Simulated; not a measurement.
Runs of the program on TaRu. Symmetry: Cmmm, No. 65, orthorhombic system. The conventional cell has a = 3.308 Å, b = 4.683 Å, c = 4.162 Å, α = 90.00°, β = 90.00°, γ = 90.00°. Around Ta (site symmetry mmm) lie 4 Ru at 2.66 Å and 4 Ta at 2.87 Å. Around Ru (site symmetry mmm) lie 4 Ta at 2.66 Å and 4 Ru at 2.87 Å. The cell comes from a database or a generator and needn't be the stable form of this composition.

| task | level | spin | cell | k mesh | points for each segment of the path | gap on the mesh (eV) | pressure (GPa) | relaxed volume (Å³/atom) |
| --- | --- | --- | --- | --- | --- | --- | --- | --- |
| relaxation of cell and atoms | PBEsol | off | relaxed | 10 × 10 × 7 | - | none | 0.0 | 15.49 |
| relaxation of cell and atoms | LDA | off | relaxed | 10 × 10 × 7 | - | none | 0.0 | (a) |
| band structure | LDA | SOC, no magnetisation | as given | 7 × 7 × 5 | 14 | none | -13.7 | - |
| band structure | PBEsol | off | as given | 10 × 10 × 7 | 14 | none | -8.7 | - |

Alike in all rows: potentials or basis built-in PAW; cutoff (eV) 420; smearing fermi-dirac 0.05 eV.

**Question.** Fill in the values left out.

**Answer.** (a) 15.18.

Caveats: the PAW data sets come from PBE, with cores solved anew for the run's functional, which leaves a small shift of forces and pressure; the plane-wave basis is chosen anew once the cell has moved, so the energies of steps on either side of that aren't comparable (some runs); spin-orbit coupling is left out, which moves the levels of the heavy elements (some runs).

A k mesh can miss the band edges, and rows without SOC leave out spin-orbit coupling on Ru, Ta.

A gap of «none» marks a metal or a gap under the smearing width.

Wall times with 2 atoms in the input: PBEsol band structure, 4.1 s; LDA band structure with spin-orbit coupling, 21 s; PBEsol cell relaxation, 51 s; LDA cell relaxation, 53 s. They ran on 2 threads of Arm Neoverse V1. Launch command: `dft run input.yaml --threads 2 --pin off --max-ram 5632MiB --backend cpu --events-out ev --progress --plain --runs-dir out`. Each time covers all that its run computed. The hosts were shared, and the program was a development build.
